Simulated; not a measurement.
39K nuclear quadrupole resonance in KHO

Cell: a Materials Project structure (computed, not necessarily an observed phase).

Space group P2_1/c (No. 14); a = 5.6468, b = 3.9683, c = 7.8519 Å, β = 112.62°.

| site | Wyckoff | site symmetry | x | y | z |
| --- | --- | --- | --- | --- | --- |
| K | 4e | 1 | 0.7203 | 0.2464 | 0.4348 |
| H | 4e | 1 | 0.0664 | 0.3875 | 0.2656 |
| O | 4e | 1 | 0.2074 | 0.2289 | 0.2874 |

One atom of each set is listed.

Method: Kohn–Sham DFT, PBE, plane waves and PAW, scalar-relativistic, 550 eV cutoff, Γ-centred 5×6×3 k-points, Fermi–Dirac smearing 0.02 eV.

39K: I = 3/2, Q = 60.30 mb (year-2017 value). Static lattice, zero field.

Task: Predict the zero-field 39K lines of each site.

Result: For I = 3/2 there is one line, ν = (|C_Q|/2)(1 + η²/3)^½.

```
site  atoms  V_zz (10²¹ V/m²)  C_Q (MHz)     η  line frequencies (MHz)
   K      4             -1.34      -1.96  0.44                    1.01
```

Task: And for 41K (I = 3/2, Q = 73.40 mb) on K?

Result: C_Q scales with Q to -2.38 MHz, with lines at 1.23 MHz.

The largest force is 0.3 eV/Å, so the atoms aren't at the calculated equilibrium and relaxing them would move these values.

Run time: a run of the calculation behind this (12 atoms in its input) took 32 s of wall time on one thread of Intel Xeon Platinum 8375C (Ice Lake). Launch command: `dft run input.yaml --threads 1 --pin off --max-ram 2560MiB --backend cpu --events-out ev --progress --plain --runs-dir out`. The host was shared with other jobs. The program was a development build.
